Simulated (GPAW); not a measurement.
Wanted: an ASE script for a GPAW 26.7.0 run.

```
Task                : relaxation of cell and atoms
Functional          : PBEsol
Potentials or basis : PAW data sets generated in the run's folder for this functional
Cutoff              : 600 eV
Basis               : pw
k mesh              : 8 × 8 × 8
Occupations         : fermi-dirac, width 0.05 eV
Spin                : no spin polarisation
Target pressure     : 20 GPa
Maxiter             : 150
Optimizer           : BFGS
Fmax                : 0.02 eV/Å
Max steps           : 60
Target pressure     : 20 GPa
Convergence         : density=1e-05 forces=0.0001
```

The system is Sr.

```
Sr
1.0
     0.00000    3.04235    3.04235
     3.04235    0.00000    3.04235
     3.04235    3.04235    0.00000
Sr
1
Direct
  0.00000 0.00000 0.00000
```

The input as run:

run.py

```python
from ase import Atoms
from ase.filters import FrechetCellFilter
from ase.io import write
from ase.optimize import BFGS
from ase.units import GPa
from gpaw import GPAW, PW, setup_paths

setup_paths.insert(0, '.')

atoms = Atoms(['Sr'],
              cell=[[0.0, 3.04235, 3.04235],
                    [3.04235, 0.0, 3.04235],
                    [3.04235, 3.04235, 0.0]],
              scaled_positions=[[0.0, 0.0, 0.0]],
              pbc=True)

calc = GPAW(mode=PW(600),
            xc='PBEsol',
            kpts={'size': (8, 8, 8), 'gamma': True},
            occupations={'name': 'fermi-dirac', 'width': 0.05},
            nbands=12,
            convergence={'density': 1e-05, 'forces': 0.0001},
            maxiter=150,
            txt='gpaw.txt')
atoms.calc = calc
opt = BFGS(FrechetCellFilter(atoms, scalar_pressure=20 * GPa), trajectory='relax.traj', logfile='-')
done = opt.run(fmax=0.02, steps=60)
calc.write('gs.gpw')
write('result.traj', atoms)
print('Converged:', done)
print('Cell:', atoms.cell.cellpar().round(4))
print('Volume:', round(atoms.get_volume(), 4))
print(atoms.get_scaled_positions().round(5))
```

Potentials or basis: PAW data sets generated in the run's folder for this functional, pw.

The run is started by

```bash
$ gpaw-setup -f PBEsol Sr
$ OMP_NUM_THREADS=1 python run.py
```

Results of the run:

The relaxed volume is 27.68 Å³/atom, the relaxed cell is a = 3.395 Å, b = 3.395 Å, c = 3.395 Å, α = 60.00°, β = 60.00°, γ = 60.00° and the space group after relaxing (to 0.05 Å) is Fm-3m (No. 225). The energy change on relaxing (the enthalpy is what falls) is +1016.3 meV/atom. The ionic steps are 4 and the pressure after relaxing is 20.1 GPa. The band gap on the k mesh is none (metal or under the smearing width).

Caveat: the real-space grid changes only in steps as the cell moves; the volume moved by over 15 % at a fixed basis, so the end points are rough.

It took 35 s on 1 thread of Arm Neoverse V1, with other jobs on the host, peak memory 0.16 GiB.
